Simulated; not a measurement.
# Th: equation of state

An exercise on one series of results from a longer session: the logs are not shown, and one member is left open.

Method: DFT PBE, scalar-relativistic.

### The system as given

The structure is cubic, space group Im-3m (No. 229). The conventional cell has a = 4.110 Å, b = 4.110 Å, c = 4.110 Å, α = 90.00°, β = 90.00°, γ = 90.00°. Th (site symmetry m-3m) has 8 Th at 3.56 Å as nearest neighbours.

Structure file:

```
CELL_PARAMETERS angstrom
-2.05500 2.05500 2.05500
2.05500 -2.05500 2.05500
2.05500 2.05500 -2.05500
ATOMIC_POSITIONS crystal
Th 0.00000 0.00000 0.00000
```

The cell is a deposited one (Crystallography Open Database entry 9008553); the temperature and pressure of the measurement aren't taken into account, and nothing was relaxed.

Set-up of the first run:

File input.yaml:

```yaml
crystal:
  lattice:
    - [-2.0134063138, 2.0134063138, 2.0134063138]
    - [2.0134063138, -2.0134063138, 2.0134063138]
    - [2.0134063138, 2.0134063138, -2.0134063138]
  atoms:
    - { symbol: Th, position: [0.0, 0.0, 0.0] }
kpoints:
  mp_grid: { grid: [11, 11, 11] }
scf:
  occupations: { method: fermi_dirac, width: 0.03 }
hamiltonian:
  xc: pbe
  pseudopotentials: { kind: all_electron, lapw: { basis_error: 0.0005 } }
output:
  forces: true
  stress: true
  eigenvalues: true
```

Steps of the session up to this table: Volume × 0.9405, LAPW; Volume × 0.9405, PAW; Volume × 0.9405, crystal datasets; Volume × 0.97, LAPW; Volume × 0.97, PAW; Volume × 1.03, LAPW; Volume × 1.03, PAW; Volume × 1.06, LAPW; Volume × 1.06, PAW; Volume × 1.06, crystal datasets.

One table of the session follows, with a row left open; its other results are not shown here.

```
          method  volume (Å³/atom)  pressure (GPa)
            LAPW            32.648            0.28
            LAPW            33.672           -1.57
            LAPW            34.713           -3.20
            LAPW            35.755               ?
            LAPW            36.796           -5.84
             PAW            32.648            0.21
             PAW            33.672           -1.63
             PAW            34.713           -3.26
             PAW            35.755           -4.67
             PAW            36.796           -5.89
crystal datasets            32.648            0.28
crystal datasets            34.713           -3.20
crystal datasets            36.796           -5.84
```

Q: Estimate the row for LAPW, 35.755 from the others.

**Answer.** pressure (GPa): -4.61. In the column «pressure (GPa)» it lies between PAW, 35.755 (-4.67) and PAW, 34.713 (-3.26).

Limits of these values: Warnings in the runs' records: gradients without spin orbit, crystal datasets made.

Cost: 13 timed runs behind this took 2.2 to 6.5 s of wall time each (median 3 s), on one thread (processor not recorded). The program was a development build.
